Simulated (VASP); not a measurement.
ZrSe, 8 atoms in the cell. The cell holds a slab with vacuum, 8 atoms: a = 3.578 Å, b = 3.629 Å, c = 25.328 Å, α = 90.00°, β = 90.00°, γ = 90.00°.  The cell isn't the ideal one: the (1 0 0) slab of ZrSe, cut from the database cell, not relaxed.

```yaml
Program: VASP 6.6.1
Task: work function
Functional: PBE
Potentials_or_basis: VASP PAW PBE potentials, release 64 (Zr_sv, Se)
Cutoff: 520 eV
k_mesh: 8 × 7 × 1
Occupations: gaussian, width 0.05 eV
Spin: no spin polarisation
Dipole_correction: yes
Further_INCAR_settings: ALGO = Normal; EDIFF = 1e-06
```

Potentials or basis: VASP PAW PBE potentials, release 64 (Zr_sv, Se).

Launch:

```bash
$ cat potpaw_PBE.64/Zr_sv/POTCAR potpaw_PBE.64/Se/POTCAR > POTCAR
$ mpirun -np 1 vasp_std > vasp.out
```

Hardware: 1 thread of Intel(R) Xeon(R) Platinum 8488C (Sapphire Rapids), on a shared host.

Question: How long does it take, and how much memory?

Answer: Wall time 6.9 min on 1 thread of Intel(R) Xeon(R) Platinum 8488C (Sapphire Rapids), on a shared host, peak memory 0.52 GiB. Counts: scf iterations 31, k points 20.
